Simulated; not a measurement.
## Ionic part of the dielectric constant of WSeS, mode by mode

All numbers below come from DFT LDA, scalar-relativistic, plane waves, PAW. Cutoff 420 eV, 12×12×2 k-points (Γ-centred), fixed occupations. No spin polarisation. Phonons by linear response, acoustic sum rule imposed.

It takes space group P3m1 (No. 156, trigonal). Conventional cell: a = 3.185 Å, b = 3.185 Å, c = 21.882 Å, α = 90.00°, β = 90.00°, γ = 120.00°. W (site symmetry 3m) is surrounded by 6 S at 2.40 Å. Around W (site symmetry 3m) lie 6 Se at 2.50 Å. Se (site symmetry 3m) has 3 W at 2.50 Å as nearest neighbours. Around Se (site symmetry 3m) lie 3 W at 2.50 Å. S (site symmetry 3m) has 3 W at 2.40 Å as nearest neighbours. S (site symmetry 3m) is surrounded by 3 W at 2.40 Å.

The crystal is built of layers and no dispersion correction was added, so the binding between them is poorly described, and with it their spacing and whatever depends on it. Spin–orbit coupling is left out, which matters for heavy elements.

The primitive cell has V = 192.24 Å³ and ε∞,xx = 8.847. Each polar mode adds Δε = (4.92064×10⁷/V)·S/ν² along x, with S its oscillator strength in e²/amu, ν in cm⁻¹ and V in Å³.

Task: From these modes, find each Δε and ε0,xx.
```
ν (cm⁻¹) S_xx (e²/amu)
   252.5        0.02406
   351.5        0.00906
```

Result:
```
ν (cm⁻¹)    Δε
   252.5  0.10
   351.5  0.02
```

The sum is 0.115, so ε0,xx = 8.96; the run's tensor has 8.96.

Task: Where do the longitudinal modes lie for a wave vector along x?

Result: At 254, 352 cm⁻¹. The Lyddane–Sachs–Teller product Π(ν_LO/ν_TO)² = 1.01 matches ε0/ε∞ = 1.01.

Whether WSeS exists in this form wasn't checked.

Cost: 1 run of about 36 core-minutes, on Intel Xeon 6975P-C (Granite Rapids) (shared hosts).